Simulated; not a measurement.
# TaS2 (P-3m1): settings compared

One crystal, TaS2, is run at these levels: LDA, PBE; tasks: relaxation of cell and atoms, single point.

Program: an electronic-structure code. These are calculated values, not measurements. Logs are shortened: lines on timing, memory, paths and dates and some standing lists are left out, and cuts for length are marked.

### Step 1. The crystal as given

It takes space group P-3m1 (No. 164, trigonal). Conventional cell: a = 3.350 Å, b = 3.350 Å, c = 5.860 Å, α = 90.00°, β = 90.00°, γ = 120.00°. Ta (site symmetry -3m) is surrounded by 6 S at 2.43 Å. S (site symmetry 3m) has 3 Ta at 2.43 Å as nearest neighbours.

### Step 2. Relaxation of cell and atoms, LDA, collinear spin, random start (volume scaled by 0.92)

input.yaml reads:

```yaml
crystal:
  lattice:
    - [3.2581725678, 0.0, 0.0]
    - [-1.6290862839, 2.8216602137, 0.0]
    - [0.0, 0.0, 5.6993705216]
  atoms:
    - { symbol: Ta, position: [0.0, 0.0, 0.0], spin: -0.05 }
    - { symbol: S, position: [0.6666666667, 0.3333333333, 0.75] }
    - { symbol: S, position: [0.3333333333, 0.6666666667, 0.25] }
kpoints:
  mp_grid: { grid: [9, 9, 5] }
scf:
  occupations: { method: gaussian, width: 0.05 }
hamiltonian:
  xc: lda
  pseudopotentials: { kind: all_electron, datasets: crystal }
magnetization:
  spin_polarized: true
output:
  forces: true
  stress: true
relax:
  f_tol: 0.005
  max_steps: 60
  cell: {}
```

Potentials or basis: all-electron PAW datasets made for the crystal.

Started as:

```sh
dft run input.yaml --threads 2 --pin off --max-ram 6144MiB --backend cpu --events-out ev --progress --plain --runs-dir out
```

The log of the run:

```text
Warning: RAYON_NUM_THREADS=2 ignored (pool sized by the plan → 2); use --threads N
The last accepted step is kept in <dir> (removed where the run ends without a failure and the disk answers)
hamiltonian.pseudopotentials.datasets: crystal makes datasets for this crystal and solves the spheres of its atoms anew in each pass: cutoff 420.0 eV, the density's 1680.0 eV; for an error of 0.50 meV an atom under PBE, 1.5 meV for the cell; an energy difference from a run of another recipe may be off by several times the error for the cell, under r2SCAN by more, where some 0.1 meV an atom stays at smaller errors; S in spheres of 0.910 Å, 6 of its electrons in bands; Ta in spheres of 1.376 Å, 27 of its electrons in bands
band count auto-derived: 26 (N_el = 39.0; filled up to band 20; 24 by the electrons, moments and atoms)
Engine: dft, aarch64-unknown-linux-gnu
Pseudopotentials: kind: all_electron
Pseudopotential: Ta, paw, valence charge 27, recommended cutoff 420 eV (normal), crystal/all_electron/lda/scalar/gaussian/Ta, Koelling and Harmon's equation, gaussian nucleus
Pseudopotential: S, paw, valence charge 6, recommended cutoff 420 eV (normal), crystal/all_electron/lda/scalar/gaussian/S, Koelling and Harmon's equation, gaussian nucleus
Functional definition: SPW92
  exchange = slater_x
  correlation = pw_c
a search for the magnetic state begins, with frozen cores and fixed partial waves. It gives no result and prints no iterations
the search for the magnetic state of this step took 11 SCF iterations with frozen cores. It stayed in its first state, in which the spheres begin
Crystal: 3 atoms, lattice volume = 52.397 Å³
Basis set: ecut = 420 eV, 1051 PW (Γ)
Bands: 26, of which v1, the nominal top of the filled ones, is band 20 counted from 1 (19 counted from 0)
Symmetry: 12 space group operations
Space group: P-3m1 (ITA 164), of the structure as read, at distance tolerance 3.7e-5 Å
Magnetic group: BNS 164.85 (UNI 1315), of the structure as read, at distance tolerance 3.7e-5 Å
k-points: 50 of 405
Non-local potential: Ta, projectors of the file, l = 0: 2, l = 1: 2, l = 2: 1, l = 3: 2
Non-local potential: S, projectors of the file, l = 0: 1, l = 1: 1, l = 2: 2
PAW form: soft (Blöchl's): semilocal exchange-correlation on the pseudo side does not see the compensation charge
PAW one-centre angular grid: Ta, 590 points (default); XC on its mesh's 1823 points in the sphere
PAW one-centre angular grid: S, 110 points (default); XC on its mesh's 1851 points in the sphere
Initial density: read from a saved state, or passed on in memory by an earlier SCF of this step, an earlier step, the calling program or the single point that the run made first
Starting moments: Σ|m| = 0.05 μB on 1 of 3 sites; this step starts from the density that it was given
Initial wavefunctions: pseudopotential atomic-orbital guess
Functional: x = slater, c = lda
iter 1 solved again at ethr=8.78e-5 eV; its pass at ethr=1.00e-1 eV (dr2=3.42e-2 eV) is discarded
SCF iter   1: F=—  HF=-445983.112144 eV  |F-HF|=—  |Δ(HF+E_count)|=         —  Δρ=4.62e-3 (↑4.62e-3 ↓4.62e-3)  dr2=1.20e-2  dr2_m=4.52e-12  M=0.000 μB ∫|m|=0.000 μB  β_m=0.30  ethr=8.78e-5  ⟨swp⟩=5.8  Hψ=16350  notcnv=0
preconditioner: auto → Kerker (q_TF=auto, 2.597 Å⁻¹)  [metal: Δε(μ)=0.037 eV  Ē_g=16.800 eV  σ=0.050 eV  W_gap=0.40  n_scr=22 (ndim 8)  ℏωp=28.6 eV  f_vac=0.029  D(μ)=1.98/eV (n_scr^D=22)]
spin=Collinear: Kerker preconditioning applied to the charge; magnetization (m = ρ↑ − ρ↓) channel mixes plain (no charge-response kernel on spin).
SCF iter   2: F=—  HF=-445983.100051 eV  |F-HF|=—  |Δ(HF+E_count)|=   1.21e-2  Δρ=3.41e-3 (↑3.41e-3 ↓3.41e-3)  dr2=6.62e-3  dr2_m=2.46e-12  M=0.000 μB ∫|m|=0.000 μB  β_m=0.50  ethr=3.07e-5  ⟨swp⟩=3.0  Hψ=5402  notcnv=0
SCF iter   3: F=—  HF=-445983.114675 eV  |F-HF|=—  |Δ(HF+E_count)|=   1.46e-2  Δρ=1.70e-3 (↑1.70e-3 ↓1.70e-3)  dr2=5.22e-3  dr2_m=3.25e-13  M=0.000 μB ∫|m|=0.000 μB  β_m=0.75  ethr=1.70e-5  ⟨swp⟩=3.1  Hψ=5046  notcnv=0  defer=6
iter 4 solved again at ethr=6.59e-7 eV; its pass at ethr=1.34e-5 eV (dr2=2.57e-4 eV) is discarded
SCF iter   4: F=—  HF=-445983.117870 eV  |F-HF|=—  |Δ(HF+E_count)|=   3.19e-3  Δρ=4.05e-4 (↑4.05e-4 ↓4.05e-4)  dr2=2.62e-4  dr2_m=1.64e-14  M=0.000 μB ∫|m|=0.000 μB  β_m=0.75  ethr=6.59e-7  ⟨swp⟩=2.3  Hψ=11260  notcnv=0
SCF iter   5: F=—  HF=-445983.117985 eV  |F-HF|=—  |Δ(HF+E_count)|=   1.14e-4  Δρ=1.45e-4 (↑1.45e-4 ↓1.45e-4)  dr2=5.33e-5  dr2_m=3.65e-15  M=0.000 μB ∫|m|=0.000 μB  β_m=0.87  ethr=6.59e-7  ⟨swp⟩=3.0  Hψ=5658  notcnv=0
SCF iter   6: F=—  HF=-445983.118082 eV  |F-HF|=—  |Δ(HF+E_count)|=   9.70e-5  Δρ=5.93e-5 (↑5.93e-5 ↓5.93e-5)  dr2=1.95e-5  dr2_m=8.34e-16  M=0.000 μB ∫|m|=0.000 μB  β_m=0.84  ethr=1.37e-7  ⟨swp⟩=3.0  Hψ=5438  notcnv=0
SCF iter   7: F=—  HF=-445983.118052 eV  |F-HF|=—  |Δ(HF+E_count)|=   2.97e-5  Δρ=1.90e-5 (↑1.90e-5 ↓1.90e-5)  dr2=2.79e-6  dr2_m=3.06e-16  M=0.000 μB ∫|m|=0.000 μB  β_m=0.90  ethr=5.00e-8  ⟨swp⟩=3.0  Hψ=5740  notcnv=0
SCF iter   8: F=—  HF=-445983.118051 eV  |F-HF|=—  |Δ(HF+E_count)|=   7.30e-7  Δρ=8.99e-6 (↑8.99e-6 ↓8.99e-6)  dr2=7.05e-7  dr2_m=9.32e-17  M=0.000 μB ∫|m|=0.000 μB  β_m=0.95  ethr=7.16e-9  ⟨swp⟩=2.0  Hψ=4580  notcnv=0
SCF iter   9: F=—  HF=-445983.118051 eV  |F-HF|=—  |Δ(HF+E_count)|=   9.08e-8  Δρ=5.10e-6 (↑5.10e-6 ↓5.10e-6)  dr2=2.48e-7  dr2_m=1.37e-17  M=0.000 μB ∫|m|=0.000 μB  β_m=0.97  ethr=1.81e-9  ⟨swp⟩=2.3  Hψ=4614  notcnv=0
SCF iter  10: F=-445983.118051 eV  HF=-445983.118051 eV  |F-HF|=4.83e-9  |Δ(HF+E_count)|=   3.74e-8  Δρ=1.10e-6 (↑1.10e-6 ↓1.10e-6)  dr2=7.85e-9  dr2_m=1.37e-19  M=-0.000 μB ∫|m|=0.000 μB  ethr=6.37e-10  ⟨swp⟩=3.0  Hψ=4928  notcnv=0
SCF 1 converged in 10 iterations: F = -445983.118051 eV  dr2 = 7.85e-9
[... 86 lines left out ...]
relax step   5: F+E_penalty+E_count = -445983.41297885 eV  Δ(F+E_penalty+E_count) = -3.404e-4 eV  max|allowed force component| = 2.690e-3 eV/Å  Δτ_max = 0.0032 Å  P = +0.026 GPa  Ω = 53.689 Å³  energy of the carried Pulay correction = -3.073e-5 eV  (7 SCF iters, accepted)
Initial wavefunctions: pseudopotential atomic-orbital guess (no wavefunctions were taken with the density)
iter 1 solved again at ethr=4.49e-11 eV; its pass at ethr=1.00e-1 eV (dr2=1.10e-2 eV) is discarded
SCF iter   1: F=—  HF=-445983.413007 eV  |F-HF|=—  |Δ(HF+E_count)|=         —  Δρ=3.45e-6 (↑3.45e-6 ↓3.45e-6)  dr2=1.96e-8  dr2_m=1.98e-14  M=-0.000 μB ∫|m|=0.000 μB  β_m=0.30  ethr=4.49e-11  ⟨swp⟩=7.7  Hψ=37364  notcnv=0
preconditioner: auto → Kerker (q_TF=auto, 2.587 Å⁻¹)  [metal: Δε(μ)=0.049 eV  Ē_g=16.676 eV  σ=0.050 eV  W_gap=0.48  n_scr=22 (ndim 8)  ℏωp=28.2 eV  f_vac=0.017  D(μ)=1.69/eV (n_scr^D=10)]
spin=Collinear: Kerker preconditioning applied to the charge; magnetization (m = ρ↑ − ρ↓) channel mixes plain (no charge-response kernel on spin).
SCF iter   2: F=—  HF=-445983.413007 eV  |F-HF|=—  |Δ(HF+E_count)|=  2.33e-10  Δρ=2.50e-6 (↑2.50e-6 ↓2.50e-6)  dr2=1.20e-8  dr2_m=1.10e-14  M=-0.000 μB ∫|m|=0.000 μB  β_m=0.65  ethr=4.49e-11  ⟨swp⟩=2.0  Hψ=4558  notcnv=0
SCF iter   3: F=-445983.413007 eV  HF=-445983.413007 eV  |F-HF|=6.40e-10  |Δ(HF+E_count)|=  3.49e-10  Δρ=5.67e-7 (↑5.67e-7 ↓5.67e-7)  dr2=1.56e-9  dr2_m=1.54e-16  M=-0.000 μB ∫|m|=0.000 μB  ethr=3.08e-11  ⟨swp⟩=2.6  Hψ=4624  notcnv=0
the starting moments were not kept: the SCF closed with an absolute magnetisation of 1.5e-8 μB, where they sum to 0.05 μB in size (1 site). That is at most 0.1 of that sum. Measured as dr2_m measures the in/out step, that magnetisation stands 3.6e-17 eV from none, at or under the dr2_threshold of 9.4e-8 eV: it is no larger than a step whose dr2_m would equal this threshold.
SCF 7 converged in 3 iterations: F = -445983.413008 eV  dr2 = 1.56e-9
  Residual-converged pass: ⟨swp⟩=2.0  Hψ=2950  notcnv=0  max |occ|·‖R‖ = 6.3e-6 eV (tolerance 6.5e-6 eV)  dr2=1.58e-9  dr2_m=1.49e-16  dr2_onsite=1.11e-9  max |Δocc| = 3.0e-13
relax step   6: F+E_penalty+E_count = -445983.41300753 eV  Δ(F+E_penalty+E_count) = -2.868e-5 eV  max|allowed force component| = 2.661e-3 eV/Å  Δτ_max = 0.0000 Å  P = +0.026 GPa  Ω = 53.689 Å³  stress off target by 3.51e-2 GPa  SCF on the basis re-selected at this cell (its energy is not comparable with the rows above)  (3 SCF iters)
basis re-selected at this cell: Δ(F+E_penalty+E_count) = -2.868e-5 eV, ΔP = +0.000 GPa vs the last step (what re-selecting the basis moved, of the pressure what is left beyond the Pulay correction that the steps carried, after the strain that the cell walked since its last selection, with what the two solves' SCF thresholds leave and, on support functions, any second-order correction that the steps lacked; it is no measure of the basis error at this ecutwfc). This SCF's stress stands 3.51e-2 GPa from its target on what of the cell is left free (relax.cell.stress_tol is 5.00e-2 GPa) and its largest allowed force component is 2.66e-3 eV/Å (relax.f_tol is 5.00e-3 eV/Å): within both
SCF converged after 3 iterations
Magnetization: -0.0000 μB (19.5000 up, 19.5000 down)
Absolute magnetization: 0.0000 μB (∫|ρ↑−ρ↓|)
Spin contamination: -0.0778 ħ² per cell (⟨S²⟩ above its minimum at these occupations)
Per-site moments (μB) at R_I (Å): [(-6.1722368804605745e-9, 1.008021910040938), (-1.129327580566348e-9, 1.008021910040938), (-1.1293276915386983e-9, 1.008021910040938)]
Free energy (F): -445983.413008 eV
Harris-Foulkes:  -445983.413008 eV  (|F-HF|=6.40e-10)
Internal energy: -445983.410892 eV  (E = F + TS)
E sigma→0 (E₀):  -445983.411950 eV
Entropy (-TS):   -0.002116 eV (-0.705 meV/atom)
Past the cutoff: the bands carry plane waves up to 1.75 times it, of which those up to 1.5 times it add -0.000323 eV an atom, each by itself; the spheres take 0.000374 eV an atom off the energy for waves past 1.75 times it
By the cutoff:   a pressure is off by up to 0.008 GPa (1.2 times the spheres' own share and the shells' term, over an atom's volume, and 0.004 GPa: a bound that held against runs at twice the plane waves)
Past the cutoffs: a stress includes 0.0036 GPa for waves and charges beyond them, in addition to the slope of what the spheres take
In the spheres:  the bands' charges fall short by 2.4e-5 e at most (sound up to 1e-3)
Fermi energy:    13.969980 eV
--- Per-component energies (eV) ---
  E_band       = -188.949362
  E_kinetic    = 477.622406
  E_local      = -7150.025777  (includes V_loc(G=0)·N_el)
  E_nonlocal   = -2673.268179
  E_hartree    = 3506.078939
  E_xc         = -228.315872
  E_vxc        = -290.157286  (∫ρ·V_xc dr)
  E_paw        = -454500.634286  (= ΣΔE_a)
  E_vpaw       = -16676.210079  (= ΣTr[D̂ρ^β])
  E_ewald      = -4525.800146
  E_smearing   = -0.002116  (= −TS)
  E_closure    = 19110.932023  (closes the sum)
  Σ components = -445983.413008   (vs F -445983.413008, Δ=0.00e0)
  The terms above E_closure are by the made datasets' own strengths, without shells solved beside the bands.
--- Forces (eV/Å), atoms counted from 1 ---
  atom   1  Ta     0.00000000     0.00000000     0.00000000
  atom   2  S     -0.00000000     0.00000000     0.00266133
  atom   3  S      0.00000000    -0.00000000    -0.00266133
  max |Σ_I F_I| component: 4.34e-19 eV/Å
--- Stress (GPa, compression-positive) ---
        0.035147       0.000000      -0.000000
        0.000000       0.035147       0.000000
        0.000000       0.000000       0.006471
  P = ⅓ Tr σ = 0.0256 GPa (0.256 kbar)
--- Relaxed structure (5 steps of the walk, 5 accepted, 1 SCFs on fresh bases) ---
  F+E_penalty+E_count = -445983.41300753 eV   max|allowed force component| = 2.661e-3 eV/Å   (the final SCF, on the basis selected at the relaxed cell)
  cell:  # Å, volume = 53.6886 Å³
    - [3.2901747863151156, -1.4309728129192195e-32, 1.7650770630393718e-18]
    - [-1.6450873931575578, 2.849374947839927, -8.825385315196487e-19]
    - [3.0875676385992924e-18, 5.553829743817497e-32, 5.726821532324128]
  atoms:
    - { symbol: Ta, position: [-1.819408468261159e-35, -6.067129273942923e-35, 3.2466246942462937e-18] }
    - { symbol: S, position: [0.6666666666666666, 0.3333333333333333, 0.7315664881286532] }
    - { symbol: S, position: [0.3333333333333333, 0.6666666666666666, 0.2684335118713467] }
```

It took 1.8 min on 2 threads of Arm Neoverse V1, shared host; peak memory 1.1 GiB.

Results:

```
Free energy                            : -445983.4130 eV
Relaxed volume                         : 17.90 Å³/atom
Relaxed cell                           : a = 3.290 Å, b = 3.290 Å, c = 5.727 Å, α = 90.00°, β = 90.00°, γ = 120.00°
Space group after relaxing (to 0.05 Å) : P-3m1 (No. 164)
Energy gained by relaxing              : 98.3 meV/atom
Ionic steps                            : 6
Pressure after relaxing                : 0.0 GPa
Net moment                             : 0.00 μB per cell
Absolute moment                        : 0.00 μB per cell
```

Forces on the atoms (eV/Å):
```
Ta   0.000  0.000  0.000
S    0.000  0.000  0.003
S    0.000  0.000 -0.003
```

The path:
```tsv
step	energy change (eV)	largest force (eV/Å)	volume (Å³)
1	0.0000	2.3227	52.40
2	-0.2428	0.7696	51.39
3	-0.2855	0.0019	53.84
4	-0.2946	0.0061	53.67
5	-0.2949	0.0027	53.69
6	-0.2950	0.0027	53.69
```

Final structure:
```
CELL_PARAMETERS angstrom
3.29017 0.00000 0.00000
-1.64509 2.84937 0.00000
0.00000 0.00000 5.72682
ATOMIC_POSITIONS crystal
Ta 0.00000 0.00000 0.00000
S 0.66667 0.33333 0.73157
S 0.33333 0.66667 0.26843
```

Caveat: the program listed the state as in doubt; the starting moments weren't kept.

(Part 1 of 2 ends here.)
